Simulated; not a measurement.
The system is AgI.

```xyz
2
Lattice="0.0000 3.0845 3.0845 3.0845 0.0000 3.0845 3.0845 3.0845 0.0000" Properties=species:S:1:pos:R:3 pbc="T T T"
I     3.0845    3.0845    3.0845
Ag    0.0000    0.0000    0.0000
```

Measurements of this composition are mostly on another form, of space group No. 229.

Base run:

```yaml
Program: an electronic-structure code
Functional: PBEsol
Potentials_or_basis: all-electron LAPW, scalar-relativistic
Cutoff: 196 eV (chosen from the basis error)
Basis_error_allowed: 0.001 eV/atom
k_mesh: 8 × 8 × 8
Occupations: fermi-dirac, width 0.05 eV
Spin: no spin polarisation
```

Its results: band gap on the k mesh 0.63 eV, indirect (least direct gap 2.13 eV); pressure -3.3 GPa.

**Question.** The run is repeated on the same cell with these changes: hubbard terms from none to Ag d U = 2 eV. What comes out?

**Answer.** Band gap on the k mesh 0.87 eV, indirect (least direct gap 2.14 eV); pressure -3.0 GPa.

The U term pushes filled and empty states of the shell apart.

Caveats: spin-orbit coupling is left out, which moves the levels of the heavy elements; U is the effective U less J, on atomic orbitals that reach past the spheres (some runs).

A k mesh can miss the band edges.

Time and hardware: of two timed runs behind this (inputs of 2 atoms), the shorter needed 9.1 s of wall time and the longer 12 s, on one thread of Arm Neoverse V1. Launch command: `dft run input.yaml --threads 1 --pin off --max-ram 3072MiB --backend cpu --events-out ev --progress --plain --runs-dir out`. The hosts were shared with other jobs. The program was a development build.
